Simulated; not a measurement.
# Sb (Im-3m): settings compared, part 2 of 2

## (5) Relaxation of cell and atoms, BLYP

Contents of input.yaml:

```yaml
crystal:
  lattice:
    - [-1.8713408863, 1.8713408863, 1.8713408863]
    - [1.8713408863, -1.8713408863, 1.8713408863]
    - [1.8713408863, 1.8713408863, -1.8713408863]
  atoms:
    - { symbol: Sb, position: [0.0, 0.0, 0.0] }
hamiltonian:
  xc: blyp
  pseudopotentials: { kind: paw }
kpoints:
  mp_grid: { grid: [10, 10, 10] }
scf:
  occupations: { method: fermi_dirac, width: 0.05 }
output:
  forces: true
  stress: true
  eigenvalues: true
relax:
  f_tol: 0.01
  max_steps: 40
  cell: { stress_tol: 0.05 }
```

Potentials or basis: built-in PAW.

Launch:

```console
$ dft run input.yaml --threads 2 --pin off --max-ram 5632MiB --backend cpu --events-out ev --progress --plain --runs-dir out
```

Output:

```text
Warning: RAYON_NUM_THREADS=2 ignored (pool sized by the plan → 2); use --threads N
Engine: dft, aarch64-unknown-linux-gnu
Pseudopotentials: kind: paw
Pseudopotential: Sb, paw, valence charge 15, recommended cutoff 420 eV (normal), Sb.paw
Functional definition: BLYP
  parameter beta = 0.0042
  parameter a = 0.04918
  parameter b = 0.132
  parameter c = 0.2533
  parameter d = 0.349
  exchange = b88_x(beta = beta)
  correlation = lyp_c(a = a, b = b, c = c, d = d)
Crystal: 1 atoms, lattice volume = 26.213 Å³
Basis set: ecut = 420 eV, 531 PW (Γ), exchange–correlation on 48×48×48 points (8 copies of the dense FFT grid, shifted against one another)
Bands: 12, of which v1, the nominal top of the filled ones, is band 8 counted from 1 (7 counted from 0)
Symmetry: 48 space group operations
Space group: Im-3m (ITA 229), of the structure as read, at distance tolerance 3.0e-5 Å
k-points: 47 of 1000
Non-local potential: Sb, projectors of the file, l = 0: 2, l = 1: 2, l = 2: 2, l = 3: 2
PAW form: soft (Blöchl's): semilocal exchange-correlation on the pseudo side does not see the compensation charge
PAW frozen core: Sb, regenerated for the run's functional, and the local potential with it (the file was generated under x = pbe(κ = 0.804, μ = 0.2195149727645171), c = pbe(β = 0.06672455060314922))
PAW one-centre angular grid: Sb, 590 points (default); XC on 64 Gauss nodes
Initial density: superposition of atomic densities (neutral atoms: chi_scale 0, normalization atom), corrected by the library's trained network
Initial wavefunctions: pseudopotential atomic-orbital guess
Functional: x = b88, c = lyp
SCF iter   1: F=—  HF=-6500.732833 eV  |F-HF|=—  |Δ(HF+E_count)|=         —  Δρ=7.77e-3  dr2=1.36e-2  ethr=1.77e-3  ⟨swp⟩=5.4  Hψ=3335  notcnv=0
preconditioner: auto → Kerker (q_TF=auto, 2.486 Å⁻¹)  [metal: Δε(μ)=0.018 eV  Ē_g=12.794 eV  σ=0.050 eV  W_gap=0.09  n_scr=12 (ndim 8)  ℏωp=16.2 eV  f_vac=0.000  D(μ)=1.16/eV (n_scr^D=12)]
SCF iter   2: F=—  HF=-6500.730220 eV  |F-HF|=—  |Δ(HF+E_count)|=   2.61e-3  Δρ=5.13e-3  dr2=5.88e-3  ethr=9.07e-5  ⟨swp⟩=1.3  Hψ=956  notcnv=0
SCF iter   3: F=—  HF=-6500.729088 eV  |F-HF|=—  |Δ(HF+E_count)|=   1.13e-3  Δρ=1.42e-3  dr2=4.40e-4  ethr=3.92e-5  ⟨swp⟩=2.0  Hψ=853  notcnv=0
SCF iter   4: F=—  HF=-6500.728949 eV  |F-HF|=—  |Δ(HF+E_count)|=   1.38e-4  Δρ=8.23e-4  dr2=1.46e-4  ethr=2.93e-6  ⟨swp⟩=2.0  Hψ=905  notcnv=0
SCF iter   5: F=—  HF=-6500.728930 eV  |F-HF|=—  |Δ(HF+E_count)|=   1.98e-5  Δρ=2.67e-4  dr2=1.40e-5  ethr=9.74e-7  ⟨swp⟩=2.0  Hψ=903  notcnv=0
SCF iter   6: F=—  HF=-6500.728917 eV  |F-HF|=—  |Δ(HF+E_count)|=   1.25e-5  Δρ=6.18e-5  dr2=7.61e-7  ethr=9.30e-8  ⟨swp⟩=2.0  Hψ=898  notcnv=0
SCF iter   7: F=-6500.728917 eV  HF=-6500.728917 eV  |F-HF|=8.48e-9  |Δ(HF+E_count)|=   5.02e-7  Δρ=7.40e-6  dr2=1.12e-8  ethr=6.67e-10  ⟨swp⟩=4.7  Hψ=2736  notcnv=0
SCF 1 converged in 7 iterations: F = -6500.728917 eV  dr2 = 1.12e-8
relax step   1: F+E_penalty+E_count = -6500.72891653 eV  Δ(F+E_penalty+E_count) = +0.000e0 eV  max|allowed force component| = 0.000e0 eV/Å  Δτ_max = 0.0000 Å  P = +8.973 GPa  Ω = 26.213 Å³  (7 SCF iters, dr2 threshold 1.00e-7 eV, accepted)
Crystal: 1 atoms, lattice volume = 30.237 Å³
Basis set: ecut = 420 eV, 603 PW (Γ), exchange–correlation on 48×48×48 points (8 copies of the dense FFT grid, shifted against one another)
Initial density: handed on by an earlier stage of this run
Initial wavefunctions: those handed on with the density
iter 1 solved again at ethr=7.41e-6 eV; its pass at ethr=3.10e-3 eV (dr2=1.11e-3 eV) is discarded
SCF iter   1: F=—  HF=-6500.827470 eV  |F-HF|=—  |Δ(HF+E_count)|=         —  Δρ=2.00e-3  dr2=1.04e-3  ethr=7.41e-6  ⟨swp⟩=2.2  Hψ=5539  notcnv=0
preconditioner: auto → Kerker (q_TF=auto, 2.427 Å⁻¹)  [metal: Δε(μ)=0.071 eV  Ē_g=11.936 eV  σ=0.050 eV  W_gap=0.31  n_scr=12 (ndim 8)  ℏωp=15.1 eV  f_vac=0.000  D(μ)=1.02/eV (n_scr^D=12)]
SCF iter   2: F=—  HF=-6500.827778 eV  |F-HF|=—  |Δ(HF+E_count)|=   3.09e-4  Δρ=1.37e-3  dr2=5.32e-4  ethr=6.93e-6  ⟨swp⟩=1.0  Hψ=564  notcnv=0
SCF iter   3: F=—  HF=-6500.828115 eV  |F-HF|=—  |Δ(HF+E_count)|=   3.36e-4  Δρ=2.20e-4  dr2=1.71e-5  ethr=3.54e-6  ⟨swp⟩=2.0  Hψ=673  notcnv=0
SCF iter   4: F=—  HF=-6500.828129 eV  |F-HF|=—  |Δ(HF+E_count)|=   1.42e-5  Δρ=3.81e-5  dr2=4.26e-7  ethr=1.14e-7  ⟨swp⟩=2.0  Hψ=686  notcnv=0
SCF iter   5: F=-6500.828129 eV  HF=-6500.828129 eV  |F-HF|=2.93e-9  |Δ(HF+E_count)|=   3.61e-8  Δρ=7.45e-6  dr2=6.46e-9  ethr=6.67e-10  ⟨swp⟩=6.7  Hψ=2864  notcnv=0
SCF 2 converged in 5 iterations: F = -6500.828129 eV  dr2 = 6.46e-9
relax step   2: F+E_penalty+E_count = -6500.82812896 eV  Δ(F+E_penalty+E_count) = -9.921e-2 eV  max|allowed force component| = 0.000e0 eV/Å  Δτ_max = 0.0000 Å  P = +0.090 GPa  Ω = 30.237 Å³  energy of the carried Pulay correction = -8.984e-4 eV  (5 SCF iters, dr2 threshold 1.00e-7 eV, accepted)
Crystal: 1 atoms, lattice volume = 30.284 Å³
iter 1 solved again at ethr=4.14e-9 eV; its pass at ethr=3.10e-3 eV (dr2=6.22e-7 eV) is discarded
SCF iter   1: F=—  HF=-6500.828134 eV  |F-HF|=—  |Δ(HF+E_count)|=         —  Δρ=1.92e-5  dr2=1.05e-7  ethr=4.14e-9  ⟨swp⟩=3.0  Hψ=4840  notcnv=0
preconditioner: auto → Kerker (q_TF=auto, 2.427 Å⁻¹)  [metal: Δε(μ)=0.078 eV  Ē_g=11.928 eV  σ=0.050 eV  W_gap=0.35  n_scr=12 (ndim 8)  ℏωp=15.1 eV  f_vac=0.000  D(μ)=1.01/eV (n_scr^D=12)]
SCF iter   2: F=—  HF=-6500.828135 eV  |F-HF|=—  |Δ(HF+E_count)|=   1.06e-6  Δρ=1.26e-5  dr2=5.35e-8  ethr=7.01e-10  ⟨swp⟩=1.0  Hψ=564  notcnv=0
SCF iter   3: F=-6500.828135 eV  HF=-6500.828135 eV  |F-HF|=1.10e-9  |Δ(HF+E_count)|=   1.85e-8  Δρ=2.62e-6  dr2=2.59e-9  ethr=1.34e-10  ⟨swp⟩=4.0  Hψ=2555  notcnv=0
SCF 3 converged in 3 iterations: F = -6500.828135 eV  dr2 = 2.59e-9
relax step   3: F+E_penalty+E_count = -6500.82813511 eV  Δ(F+E_penalty+E_count) = -6.149e-6 eV  max|allowed force component| = 0.000e0 eV/Å  Δτ_max = 0.0000 Å  P = +0.019 GPa  Ω = 30.284 Å³  energy of the carried Pulay correction = -9.081e-4 eV  (3 SCF iters, dr2 threshold 2.00e-8 eV, accepted)
Initial wavefunctions: pseudopotential atomic-orbital guess (no wavefunctions were taken with the density)
iter 1 solved again at ethr=1.92e-7 eV; its pass at ethr=3.10e-3 eV (dr2=2.88e-5 eV) is discarded
SCF iter   1: F=—  HF=-6500.828821 eV  |F-HF|=—  |Δ(HF+E_count)|=         —  Δρ=1.03e-4  dr2=3.81e-7  ethr=1.92e-7  ⟨swp⟩=2.9  Hψ=4803  notcnv=0
preconditioner: auto → Kerker (q_TF=auto, 2.427 Å⁻¹)  [metal: Δε(μ)=0.078 eV  Ē_g=11.927 eV  σ=0.050 eV  W_gap=0.35  n_scr=12 (ndim 8)  ℏωp=15.1 eV  f_vac=0.000  D(μ)=1.01/eV (n_scr^D=12)]
SCF iter   2: F=—  HF=-6500.828823 eV  |F-HF|=—  |Δ(HF+E_count)|=   1.37e-6  Δρ=5.28e-5  dr2=9.19e-8  ethr=2.54e-9  ⟨swp⟩=2.9  Hψ=927  notcnv=0
SCF iter   3: F=—  HF=-6500.828823 eV  |F-HF|=—  |Δ(HF+E_count)|=   5.29e-7  Δρ=5.15e-6  dr2=1.09e-9  ethr=6.12e-10  ⟨swp⟩=2.8  Hψ=875  notcnv=0
SCF iter   4: F=—  HF=-6500.828823 eV  |F-HF|=—  |Δ(HF+E_count)|=   6.25e-9  Δρ=6.40e-7  dr2=7.04e-11  ethr=7.25e-12  ⟨swp⟩=2.7  Hψ=848  notcnv=0
SCF iter   5: F=-6500.828823 eV  HF=-6500.828823 eV  |F-HF|=2.73e-12  |Δ(HF+E_count)|=  8.82e-11  Δρ=1.04e-7  dr2=3.65e-12  ethr=1.00e-12  ⟨swp⟩=6.3  Hψ=2441  notcnv=0
SCF 4 converged in 5 iterations: F = -6500.828823 eV  dr2 = 3.65e-12
relax step   4: F+E_penalty+E_count = -6500.82882313 eV  Δ(F+E_penalty+E_count) = -6.880e-4 eV  max|allowed force component| = 0.000e0 eV/Å  Δτ_max = 0.0000 Å  P = +0.009 GPa  Ω = 30.284 Å³  stress off target by 9.09e-3 GPa  SCF on the basis re-selected at this cell (its energy is not comparable with the rows above)  (5 SCF iters)
basis re-selected at this cell: Δ(F+E_penalty+E_count) = -6.880e-4 eV, ΔP = -0.010 GPa vs the last step (what re-selecting the basis moved, of the pressure what is left beyond the Pulay correction that the steps carried, after the strain that the cell walked since its last selection, with what the two solves' SCF thresholds leave and, on support functions, any second-order correction that the steps lacked; it is no measure of the basis error at this ecutwfc). This SCF's stress stands 9.09e-3 GPa from its target on what of the cell is left free (relax.cell.stress_tol is 5.00e-2 GPa) and its largest allowed force component is 0.00e0 eV/Å (relax.f_tol is 1.00e-2 eV/Å): within both
SCF converged after 5 iterations
Free energy (F): -6500.828823 eV
Harris-Foulkes:  -6500.828823 eV  (|F-HF|=2.73e-12)
Internal energy: -6500.820772 eV  (E = F + TS)
E sigma→0 (E₀):  -6500.824798 eV
Entropy (-TS):   -0.008051 eV (-8.051 meV/atom)
Fermi energy:    10.190366 eV
--- Per-component energies (eV) ---
  E_band       = -162.637056
  E_kinetic    = 206.687660
  E_local      = -1526.513959  (includes V_loc(G=0)·N_el)
  E_nonlocal   = 357.741465
  E_hartree    = 690.771037
  E_xc         = -136.258285
  E_vxc        = -93.069974  (∫ρ·V_xc dr)
  E_paw        = -4591.988324  (= ΣΔE_a)
  E_vpaw       = -489.024385  (= ΣTr[D̂ρ^β])
  E_aug_tail   = -0.000002  (compensation charges beyond the density's cutoff)
  E_ewald      = -1501.189048
  E_core_change = -0.071317  (= ΣΔE_core)
  E_smearing   = -0.008051  (= −TS)
  E_closure    = 0.000000  (closes the sum)
  Σ components = -6500.828823   (vs F -6500.828823, Δ=0.00e0)
--- Forces (eV/Å), atoms counted from 1 ---
  atom   1  Sb     0.00000000     0.00000000    -0.00000000
  max |Σ_I F_I| component: 1.31e-31 eV/Å
--- Stress (GPa, compression-positive) ---
        0.009093       0.000000       0.000000
        0.000000       0.009093       0.000000
       -0.000000       0.000000       0.009093
  P = ⅓ Tr σ = 0.0091 GPa (0.091 kbar)
--- Band table (eV; the first three rows and the last of 47) ---
  k-point 0: bands = ["-18.9196", "-18.9196", "-18.9196", "-18.8732", "-18.8732", "-1.7745", "14.6658", "14.6658", "14.6658", "20.9706", "20.9706", "20.9706"]
  k-point 1: bands = ["-18.9208", "-18.9169", "-18.9122", "-18.8747", "-18.8736", "-1.5916", "13.4262", "14.1858", "14.5565", "19.8192", "19.9673", "21.5986"]
  k-point 2: bands = ["-18.9240", "-18.9106", "-18.8928", "-18.8779", "-18.8746", "-1.0509", "11.0040", "13.2296", "14.2630", "18.3898", "18.8582", "21.4191"]
  k-point 46: bands = ["-18.9184", "-18.9184", "-18.8487", "-18.8487", "-18.8487", "3.9088", "8.4746", "8.4746", "8.4746", "13.8484", "13.8484", "27.0289"]
--- Relaxed structure (3 steps of the walk, 3 accepted, 1 SCFs on fresh bases) ---
  F+E_penalty+E_count = -6500.82882313 eV   max|allowed force component| = 0.000e0 eV/Å   (the final SCF, on the basis selected at the relaxed cell)
  cell:  # Å, volume = 30.2835 Å³
    - [-1.9635811530336587, 1.9635811530336587, 1.9635811530336587]
    - [1.9635811530336587, -1.9635811530336587, 1.9635811530336587]
    - [1.9635811530336587, 1.9635811530336587, -1.9635811530336587]
  atoms:
    - { symbol: Sb, position: [0.0, 0.0, 0.0] }
```

Wall time 2.3 s (2 threads of Arm Neoverse V2, shared host); peak memory 0.28 GiB.

Results:

```
Free energy                            : -6500.8288 eV
Relaxed volume                         : 30.28 Å³/atom
Relaxed cell                           : a = 3.401 Å, b = 3.401 Å, c = 3.401 Å, α = 109.47°, β = 109.47°, γ = 109.47°
Space group after relaxing (to 0.05 Å) : Im-3m (No. 229)
Energy gained by relaxing              : 99.9 meV/atom
Ionic steps                            : 4
Pressure after relaxing                : 0.0 GPa
Band gap on the k mesh                 : none (metal or under the smearing width)
```

Step by step:
```
step  energy change (eV)  largest force (eV/Å)  volume (Å³)
   1              0.0000                0.0000        26.21
   2             -0.0992                0.0000        30.24
   3             -0.0992                0.0000        30.28
   4             -0.0999                0.0000        30.28
```

Final structure:
```
Sb
1.0
    -1.96358    1.96358    1.96358
     1.96358   -1.96358    1.96358
     1.96358    1.96358   -1.96358
Sb
1
Direct
  0.00000 0.00000 0.00000
```

Caveat: the volume moved by over 15 %; the plane-wave basis is chosen anew once the cell has moved, so the energies of steps on either side of that aren't comparable; the PAW data sets come from PBE, with cores solved anew for the run's functional, which leaves a small shift of forces and pressure. The run has no spin-orbit coupling, so splittings on Sb are missing.

## (6) The runs side by side

```csv
level,gap on the mesh (eV),pressure (GPa),relaxed volume (Å³/atom)
PBEsol,none,0.0,26.21
RPBE,none,0.0,28.13
revPBE,none,0.0,27.95
BLYP,none,0.0,30.28
```

Alike in all rows: task relaxation of cell and atoms; potentials or basis built-in PAW; no spin polarisation; cell relaxed; k mesh 10 × 10 × 10; cutoff (eV) 420; smearing fermi-dirac 0.05 eV.

Caveats: the plane-wave basis is chosen anew once the cell has moved, so the energies of steps on either side of that aren't comparable; the PAW data sets come from PBE, with cores solved anew for the run's functional, which leaves a small shift of forces and pressure; the volume moved by over 15 % (some runs).

Total energies depend on the potentials used, so only differences within one code and one set of settings carry meaning.
